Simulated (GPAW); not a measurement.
Wanted: an ASE script for a GPAW 26.7.0 run.

| Item | Value |
| --- | --- |
| Task | single point |
| Functional | PBE |
| Potentials or basis | GPAW PAW data sets (gpaw-data 1.2.1) |
| Cutoff | 600 eV |
| Basis | pw |
| k mesh | 7 × 7 × 7 |
| Occupations | fermi-dirac, width 0.05 eV |
| Spin | collinear spin, ferromagnetic start |
| Starting moments | [0.0, 0.0, 0.0, 4.0] μB |
| Hubbard terms | Pt d U = 8 eV |
| Maxiter | 150 |

The system is MnPt3.

```
Pt Mn
1.0
     3.90000    0.00000    0.00000
     0.00000    3.90000    0.00000
     0.00000    0.00000    3.90000
Pt Mn
3 1
Direct
  0.50000 0.50000 0.00000
  0.50000 0.00000 0.50000
  0.00000 0.50000 0.50000
  0.00000 0.00000 0.00000
```

One way to write it, as run:

run.py

```python
from ase import Atoms
from ase.dft.bandgap import bandgap
from ase.io import write
from ase.units import GPa
from gpaw import GPAW, PW

atoms = Atoms(['Pt', 'Pt', 'Pt', 'Mn'],
              cell=[[3.9, 0.0, 0.0],
                    [0.0, 3.9, 0.0],
                    [0.0, 0.0, 3.9]],
              scaled_positions=[[0.5, 0.5, 0.0],
                                [0.5, 0.0, 0.5],
                                [0.0, 0.5, 0.5],
                                [0.0, 0.0, 0.0]],
              pbc=True)
atoms.set_initial_magnetic_moments([0.0, 0.0, 0.0, 4.0])

calc = GPAW(mode=PW(600),
            xc='PBE',
            kpts={'size': (7, 7, 7), 'gamma': True},
            occupations={'name': 'fermi-dirac', 'width': 0.05},
            setups={'Pt': ':d,8.0'},
            nbands=54,
            convergence={'density': 1e-05, 'energy': 1e-05},
            maxiter=150,
            txt='gpaw.txt')
atoms.calc = calc
energy = atoms.get_potential_energy()
forces = atoms.get_forces()
stress = atoms.get_stress()
calc.write('gs.gpw')
write('result.traj', atoms)
print(f'Energy: {energy:.6f} eV')
print('Forces (eV/A):')
print(forces.round(4))
print('Stress (GPa):', (stress / GPa).round(3))
print('Moments:', calc.get_magnetic_moments().round(3))
print('Fermi level:', round(calc.get_fermi_level(), 4), 'eV')
print(f'Gap: {bandgap(calc)[0]:.4f} eV, direct: {bandgap(calc, direct=True)[0]:.4f} eV')
```

Potentials or basis: GPAW PAW data sets (gpaw-data 1.2.1), pw.

The run is started by

```bash
$ OMP_NUM_THREADS=1 python run.py
```

Results of the run:

```json
{"Pressure": "2.5 GPa", "Band gap on the k mesh": "none (metal or under the smearing width)", "Net moment": "5.76 μB per cell", "Site moments": "Pt +0.64; Mn +3.91 μB"}
```

Caveat: the U is typed as a test and isn't derived for this compound.

Run time: 2.2 min on 1 thread of Arm Neoverse V2, on a shared host, peak memory 0.25 GiB.
